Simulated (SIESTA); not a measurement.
# Hf: equation of state with LDA

The system is Hf.

```
Hf
1.0
     4.96233    0.00000    0.00000
    -2.48116    4.29750    0.00000
     0.00000    0.00000    3.08623
Hf
3
Direct
  0.00000 0.00000 0.00000
  0.33333 0.66667 0.50000
  0.66667 0.33333 0.50000
```

This isn't the form of Hf at room conditions, which is hcp.

```yaml
Program: SIESTA 5.4.2
Task: equation of state
Functional: LDA
Potentials_or_basis: PseudoDojo 0.4 standard (LDA files)
Basis: DZP (energy shift 0.003 Ry; two zetas on semicore shells)
Grid_cutoff: 800 Ry
Energy_shift: 0.003 Ry
k_mesh: 6 × 6 × 9
Occupations: fermi-dirac, width 0.05 eV
Spin: no spin polarisation
```

```json
{
 "Equilibrium volume": "20.63 Å³/atom (rough: see the caveat)",
 "Bulk modulus at fixed shape and positions": "126 GPa (rough)"
}
```

Energy against volume, from the lowest point:
| volume (Å³/atom) | energy (meV/atom) |
| --- | --- |
| 20.622 | 0.00 |
| 21.061 | 3.48 |
| 21.500 | 13.65 |
| 21.939 | 29.97 |
| 22.377 | 51.91 |
| 22.816 | 78.98 |
| 23.255 | 110.72 |

All runs of the series together: 17 min on 1 thread of Intel(R) Xeon(R) Platinum 8375C CPU @ 2.90GHz (Ice Lake), on a shared host.

Caveat: the minimum lies near or beyond the end of the volumes run; short orbitals over semicore shells can move pressures by several GPa; the cell was scaled at fixed shape and fractional positions, which overstates the stiffness of a crystal with free parameters, most of all of layers and chains; the basis of atomic orbitals isn't converged, which shifts pressures, moduli and gaps. Spin-orbit coupling is left out, which matters for the levels of Hf.
